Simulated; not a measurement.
## CaTiO3, space group Cmmm: a convergence test of the plane-wave cutoff, step by step

Program: an electronic-structure code through its Python package.

The cells in order, each with its output:

```python
import dft as az
```

```python
xtal = (
    az.Lattice.of((2.651, -2.683, 0.0), (2.651, 2.683, 0.0), (0.0, 0.0, 3.777))
    .atom('Ca', (0.5, 0.5, 0.0))
    .atom('Ti', (0.0, 0.0, 0.5))
    .atom('O', (0.0, 0.0, 0.0))
    .atom('O', (0.0, 0.5, 0.5))
    .atom('O', (0.5, 0.0, 0.5))
)

xtal.resolved().sites[-1]
```

    Site(symbol='O', position=(0.5, 0.0, 0.5), moment=None, axis=None, held=None, saved=None)

```python
model = (
    xtal.calculation()
    .functional(az.Functional.PBESOL)
    .kpoints(5)
    .occupations('fixed')
    .mixing('msr1', beta=0.1)
    .scf(tolerance=1e-06)
    .stress()
)
```

```python
rows = []
for value in [250, 325, 400, 475]:
    report = model.basis(value).run(threads=1, backend='cpu').report
    rows.append((value, report['free_energy_ev'] / len(report['lattice']['sites']), report['n_iterations'], sum(report['stress_gpa'][i][i] for i in range(3)) / 3, report['n_pw']))
```

    DeckWarning: basis.ecutwfc = 250 eV is below the records' recommended 420 eV, and the density's cutoff is lower with it unless basis.ecutrho_ratio is high enough to keep the records' density cutoff: compare with a run at a higher cutoff
    DeckWarning: output.stress: scf.convergence.dr2_threshold = 1e-6 eV is looser than the 5e-10 eV advised for a printed stress (1e-10 eV for each atom of the cell: 5). What an SCF threshold leaves in a stress goes as its square root, and in the free energy as the threshold itself, and one threshold admits the most on a [...]
    DeckWarning: basis.ecutrho_ratio 4 (ecutrho = 1000 eV, dense FFT grid 20×20×20): the grid does not resolve the core-correction charge of O (measure 0.09 e/Å^2.5); warned from 0.08. The energy and each atom's force then go with where the atoms sit on the grid: on a 12-atom cubic HfO2 cell under PBE a rigid shift of all [...]
    DeckWarning: basis.ecutwfc = 325 eV is below the records' recommended 420 eV, and the density's cutoff is lower with it unless basis.ecutrho_ratio is high enough to keep the records' density cutoff: compare with a run at a higher cutoff
    DeckWarning: basis.ecutwfc = 400 eV is below the records' recommended 420 eV, and the density's cutoff is lower with it unless basis.ecutrho_ratio is high enough to keep the records' density cutoff: compare with a run at a higher cutoff

```python
print(' cutoff (eV)   F/atom (eV)    iterations       P (GPa)   plane waves')
for row in rows:
    print(f'{str(row[0]):>12s}  {row[1]:12.5f}  {row[2]:12d}  {row[3]:12.3f}  {row[4]:12d}')
```

     cutoff (eV)   F/atom (eV)    iterations       P (GPa)   plane waves
             250   -1190.40694             8         8.291           461
             325   -1191.51724             8        10.208           739
             400   -1191.65337             7        11.356           973
             475   -1191.66200             7        11.357          1273

```python
# the last row is the reference
for row in rows[:-1]:
    shift = 1000 * (row[1] - rows[-1][1])
    print(f'{row[0]}: {shift:+.2f} meV/atom' + ('  (within 5 meV)' if abs(shift) < 5 else ''))
```

    250: +1255.05 meV/atom
    325: +144.76 meV/atom
    400: +8.62 meV/atom

No spin polarisation was allowed. Pressure is positive in compression. The structure is a deposited one; some such entries were measured under pressure or heat, so a shift against it needn't be the functional's error alone. Warnings are shown shortened and without file and line. Shifts are counted from the last row, which is itself no proven limit. Wall time of the script: 6.2 s on 1 thread of Arm Neoverse V2, with other jobs on the host, peak memory 0.4 GiB.
